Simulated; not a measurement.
# AlGaN2: the band gap up the ladder of functionals

An exercise on one series of results from a longer session: the logs are not shown, and one member is left open.

Program: an electronic-structure code. PAW datasets, plane waves. Computed at 0 K without zero-point motion; spin polarisation is off.

### The cell

The cell was relaxed beforehand with r2SCAN.

The symmetry is P3m1 (No. 156, trigonal); conventional cell a = 3.143 Å, c = 5.093 Å, 10.90 Å³ an atom. Near Al stand 4 N at 1.89–1.90 Å; near Ga stand 4 N at 1.93–1.96 Å; near N stand 3 Al at 1.90 Å and 1 Ga at 1.96 Å; near N stand 1 Al at 1.89 Å and 3 Ga at 1.93 Å.

Coordinates:

Space group P3m1 (No. 156). a = 3.143 Å, b = 3.143 Å, c = 5.093 Å, α = 90.00°, β = 90.00°, γ = 120.00°
| atom | site | symmetry | x | y | z |
| --- | --- | --- | --- | --- | --- |
| Al | 1a | 3m. | 0.0000 | 0.0000 | 0.9993 |
| Ga | 1c | 3m. | 0.6667 | 0.3333 | 0.4973 |
| N | 1c | 3m. | 0.6667 | 0.3333 | 0.1122 |
| N | 1a | 3m. | 0.0000 | 0.0000 | 0.6276 |

The first run:

input.yaml reads:

```yaml
crystal:
  lattice:
    - [3.1434241462, 0.0, 0.0]
    - [-1.5717120731, 2.7222851655, 0.0]
    - [0.0, 0.0, 5.0929816983]
  atoms:
    - { symbol: Al, position: [0.0, 0.0, 0.9993285626] }
    - { symbol: Ga, position: [0.6666666667, 0.3333333333, 0.4973266704] }
    - { symbol: "N", position: [0.6666666667, 0.3333333333, 0.1121797158] }
    - { symbol: "N", position: [0.0, 0.0, 0.6275650612] }
kpoints:
  mp_grid: { grid: [12, 12, 6] }
  band_path:
    path:
      - [[0.0, 0.0, 0.0], [0.5, 3.129465611795e-17, -2.556153797749e-33], [0.3333333333333, 0.3333333333333, -2.432256884521e-33], [0.0, 0.0, 0.0], [4.675028554982e-51, 3.678524594193e-50, 0.5], [0.5, 3.129465611795e-17, 0.5], [0.3333333333333, 0.3333333333333, 0.5], [4.675028554982e-51, 3.678524594193e-50, 0.5]]
      - [[0.5, 3.129465611795e-17, 0.5], [0.5, 3.129465611795e-17, -2.556153797749e-33]]
      - [[0.3333333333333, 0.3333333333333, 0.5], [0.3333333333333, 0.3333333333333, -2.432256884521e-33]]
    npoints: 10
hamiltonian:
  xc: pbe
scf:
  occupations: { method: fermi_dirac, width: 0.02 }
  n_extra_bands: 5
output:
  forces: true
  stress: true
  eigenvalues: true
```

On the command line:

```
$ dft run input.yaml --threads 2 --pin off --max-ram 2211MiB --backend cpu --events-out ev --progress --plain --runs-dir out
```

Among the steps run: Band structure with PBE; r2SCAN; Single point with HSE06; Single point with PBE+SOC; PBE0; LDA at the same geometry; Quasiparticle levels, G0W0@PBE; One-shot GW from PBE; Single point with DDH-PBE0; Single point with HSE06+SOC; Single point with r2SCANh; r2SCAN0.

One table of the session follows, with a row left open; its other results are not shown here.

```
                     level  gap (eV)
                       PBE      2.90
                    r2SCAN      3.39
                     HSE06      4.21
                   PBE+SOC      2.89
                      PBE0      4.92
                       LDA      2.91
G0W0@PBE (130 empty bands)      4.26
G0W0@PBE (322 empty bands)      4.29
                  DDH-PBE0      4.48
                 HSE06+SOC         ?
                   r2SCANh      4.13
                   r2SCAN0      5.26
```

**Question.** Estimate the row for HSE06+SOC.

As computed: gap (eV): 4.20. In the column «gap (eV)» it lies between r2SCANh (4.13) and HSE06 (4.21).

Meshes: PBE 12×12×6, r2SCAN 12×12×6, HSE06 6×6×4, PBE+SOC 12×12×6, PBE0 6×6×4, LDA 12×12×6, DDH-PBE0 6×6×4, HSE06+SOC 6×6×4, r2SCANh 6×6×4, r2SCAN0 6×6×4

What this shows: The gap runs from 2.89 eV (PBE+SOC) to 5.26 eV (r2SCAN0). PBE reaches 68 % of the G0W0@PBE value, and r2SCAN 79 %. PBE0 lies 0.71 eV above HSE06, which differs from it by screening the long-range exchange. G0W0 here is at a finite number of bands, screening cutoff and k mesh, not at the basis limit.

Caveats from the session: Warnings in the runs' records: stress scf threshold loose, stress exchange threshold loose.

Run times: 12 timed runs behind this (inputs of 4 atoms) took 5 s to 16 min of wall time each (median 57 s), on 2 threads of Arm Neoverse V2. For example: LDA single point, 5 s; PBE band structure, 5.5 s; r2SCAN single point, 9.3 s; HSE06 single point, 51 s; r2SCANh single point, 63 s; r2SCAN0 single point, 69 s. This isn't a like-for-like benchmark. The hosts were shared, so the times are rough. The program was a development build.
